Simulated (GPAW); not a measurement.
Crystal: Sb.

```
CELL_PARAMETERS angstrom
2.15420 1.24373 3.75800
-2.15420 1.24373 3.75800
0.00000 -2.48746 3.75800
ATOMIC_POSITIONS crystal
Sb 0.76651 0.76651 0.76651
Sb 0.23349 0.23349 0.23349
```

```yaml
Program: GPAW 26.7.0
Task: relaxation of cell and atoms
Functional: PBEsol
Dispersion: D4
Potentials_or_basis: PAW data sets generated in the run's folder for this functional
Cutoff: 600 eV
Basis: pw
k_mesh: 6 × 6 × 6
Occupations: fermi-dirac, width 0.05 eV
Spin: no spin polarisation
```

At the start: pressure -1.7 GPa; volume 30.21 Å³/atom.

Question: Where does the relaxation end?

Answer: Over 10 steps the energy falls by 7.4 meV/atom and the volume is 28.96 Å³/atom (-4.1 %); space group R-3m (No. 166, to 0.05 Å).

The path:
```
step  energy change (eV)  largest force (eV/Å)  pressure (GPa)  volume (Å³)
   1              0.0000                0.0034           -1.69        60.41
   2             -0.0038                0.0330           -1.32        60.00
   3             -0.0100                0.1501            0.05        58.52
   4             -0.0107                0.1377            0.09        58.41
   5             -0.0140                0.0031            0.13        57.80
   6             -0.0141                0.0145            0.03        57.87
   7             -0.0142                0.0244           -0.07        57.94
   8             -0.0145                0.0288           -0.14        57.98
   9             -0.0147                0.0199           -0.12        57.97
  10             -0.0148                0.0064           -0.05        57.91
```

Final structure:
```xyz
2
Lattice="2.1393 1.2351 3.6527 -2.1393 1.2351 3.6527 0.0000 -2.4703 3.6527" Properties=species:S:1:pos:R:3 pbc="T T T"
Sb    0.0000    0.0000    8.3761
Sb    0.0000    0.0000    2.5822
```

Caveat: the real-space grid changes only in steps as the cell moves; pairwise dispersion overbinds metals, which lowers pressure and volume.

The PBEsol+D4 cell relaxation behind this (2 atoms in its input) took 9 min (wall time) on one thread of Intel Xeon at 2.5 GHz (Skylake/Cascade Lake). The host was shared with other jobs, which can slow a run.
